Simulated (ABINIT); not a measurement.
**InTe: equation of state with revPBE**

InTe:

```
Te In
1.0
     0.00000    3.08000    3.08000
     3.08000    0.00000    3.08000
     3.08000    3.08000    0.00000
Te In
1 1
Cartesian
  3.0800 3.0800 3.0800
  0.0000 0.0000 0.0000
```

```
Program                                         : ABINIT 10.8.3 (patched build)
Task                                            : equation of state
Functional                                      : revPBE
Potentials or basis                             : JTH PAW PBE v2.0
Cutoff                                          : 463 eV
k mesh                                          : 8 × 8 × 8
Occupations                                     : fermi-dirac, width 0.05 eV
Spin                                            : no spin polarisation
Fine-grid cutoff                                : 925.187 eV
Exchange and correlation inside the PAW spheres : full angular mesh (pawxcdev 0, this build's default; the released program takes 1)
```

The equilibrium volume is 31.86 Å³/atom (rough: see the caveat) and the bulk modulus is 40 GPa (rough).

Energy against volume, from the lowest point:
| volume (Å³/atom) | energy (meV/atom) |
| --- | --- |
| 27.465 | 94.88 |
| 28.049 | 67.74 |
| 28.634 | 46.09 |
| 29.218 | 28.68 |
| 29.802 | 15.39 |
| 30.387 | 5.95 |
| 30.971 | 0.00 |

Run time: 91 s on 1 thread of Arm Neoverse V2, on a shared host, peak memory 0.15 GiB.

Caveat: the cutoff is too short for stress, so the log's stress isn't used; pressures at fixed basis lie under the slope of the energies; the minimum lies near or beyond the end of the volumes run; the PAW data sets were made with another functional, which shifts forces and pressure a little. Spin-orbit coupling is left out, which matters for the levels of Te.
